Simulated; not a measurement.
TePtSe, 3 atoms in the cell. It takes space group P3m1 (No. 156, trigonal). Conventional cell: a = 3.908 Å, b = 3.908 Å, c = 5.342 Å, α = 90.00°, β = 90.00°, γ = 120.00°. Pt (site symmetry 3m) has 3 Se at 2.59 Å and 3 Te at 2.65 Å as nearest neighbours. Around Te (site symmetry 3m) lie 3 Pt at 2.65 Å. Around Se (site symmetry 3m) lie 3 Pt at 2.59 Å. The cell comes from a database or a generator and needn't be the stable form of this composition.

| Quantity | Value |
| --- | --- |
| Program | unnamed code |
| Task | density of states |
| Functional | PBEsol |
| Potentials or basis | all-electron PAW datasets made for the crystal |
| Cutoff | 340 eV (chosen from the basis error) |
| k mesh | 8 × 8 × 5 |
| Occupations | fermi-dirac, width 0.05 eV |
| Spin | no spin polarisation |

Potentials or basis: all-electron PAW datasets made for the crystal.

The run is started by

```sh
$ dft run input.yaml --threads 2 --pin off --max-ram 8192MiB --backend cpu --events-out ev --progress --plain --runs-dir out
```

Hardware: 2 threads of Arm Neoverse V2 (shared host).

Question: Estimate the wall time of this run.

Answer: Run time: 17 s on 2 threads of Arm Neoverse V2, with other jobs on the host, peak memory 0.89 GiB. Counts: scf iterations 10, plane waves 983, k points 40, bands 30.
